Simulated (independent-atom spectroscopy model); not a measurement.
**SrP₃: microprobe k-ratios**

Material: SrP₃, density 3.427 g/cm³ (from a cell in the Crystallography Open Database). Simulated microprobe data: single-scattering Monte Carlo (8000 tracks, Dirac elastic cross sections, Joy-Luo stopping), k-ratios against notional pure-element standards, absorption on the way out, no fluorescence or Coster-Kronig feeding. H to Be give no line.

Beam 10 keV at normal incidence, take-off angle 40°.

```tsv
line	mass share (%)	k-ratio	k / mass fraction	escaping fraction	mean depth (nm)
Sr Lα	48.5	0.445	0.92	0.92	250
P Kα	51.5	0.462	0.90	0.79	240
```

Run: 0.50 s of CPU time on 1 thread of Intel(R) Xeon(R) Processor @ 2.60GHz (shared host), peak memory 0.87 GiB. The time includes the standards where they had not yet been cached.
